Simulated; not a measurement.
## AlGaAs2: moving Al off its site

AlGaAs2, R3m, a = 4.011 Å, c = 19.638 Å (as given, not relaxed at this level: -0.1 GPa, forces to 0.04 eV/Å). The structure is a Materials Project entry; whether it is the stable form wasn't checked. The program: PBEsol, PAW, 420 eV, Γ-centred 12×12×12 mesh on 4 atoms, Gaussian smearing 0.05 eV; no spin polarisation.

```xyz
4
Lattice="2.0057 1.1580 6.5459 -2.0057 1.1580 6.5459 0.0000 -2.3159 6.5459" Properties=species:S:1:pos:R:3 pbc="T T T"
Al    0.0000    0.0000   19.6329
Ga    0.0000    0.0000    9.8213
As    0.0000    0.0000    2.4516
As    0.0000    0.0000   12.2788
```

Atom 1 (Al) moves by x along the unit vector (0.000, -0.944, -0.329), with its periodic images; all else is held. y is the free energy of the cell over the start, F the force along the path summed over the moved atoms.

```
  x (Å) y (meV) F (eV/Å)
-0.3000    308.2      1.70
-0.2250    188.7      1.47
-0.1500     91.1      1.11
-0.0750     24.8      0.63
 0.0000      0.0      0.00
 0.0750     28.4     -0.79
 0.1500    123.1     -1.77
 0.2250    299.7     -2.98
 0.2625    424.3     -3.68
 0.3000        ?         ?
```

Problem. Fit y = c2 x² + c3 x³ + c4 x⁴ to the energies of the other rows, give the force constant, and predict energy and force of the missing row.

Solution. Least squares on the rows shown. y = 4724.1 x² + 4915.7 x³ + 1974.9 x⁴. The force constant is 2 c2 = 9.45 eV/Å² (for all images moving together, not for a lone atom). The force −dy/dx at the missing row is -4.37 eV/Å (computed -4.46). At x = 0.3000 the fit asked for gives 573.9 meV. The run gave 576.7 meV, so the fit is 2.8 meV too low, a small miss on the scale of the series.

The well is clearly lopsided: displacing Al by 0.3000 Å costs 576.7 meV in the positive direction but only 308.2 meV in the negative one. The geometry explains this. The positive direction points straight at one of the four As neighbours, so that Al–As bond is compressed head-on and the overlap repulsion between the closed shells and bonding density rises steeply. In the negative direction the same bond stretches and softens, while Al heads for the open face formed by the other three As atoms, whose bonds shorten far less. A tetrahedral site has no inversion centre, so a cubic term is allowed, and its positive sign reflects this difference.

The fit falls short in both energy and force at the compressed end, which suggests that the short-range repulsion grows faster than a quartic polynomial can follow outside its fitted range. The data support a single minimum along this line, with no sign of an off-centre Al position, but they don't establish how anisotropic the site is in other directions.

Timing: 10 of the runs behind this (PBEsol single point; inputs of 4 atoms) took 41 to 82 s of wall time each (median 54 s), on 1 to 2 threads of Arm Neoverse V1 or Intel Xeon Platinum 8488C (Sapphire Rapids). Launch command of the longest: `dft run input.yaml --threads 2 --pin off --max-ram 5120MiB --backend cpu --events-out ev --progress --plain --runs-dir out`. The hosts were shared, so the times are rough. The program was a development build.
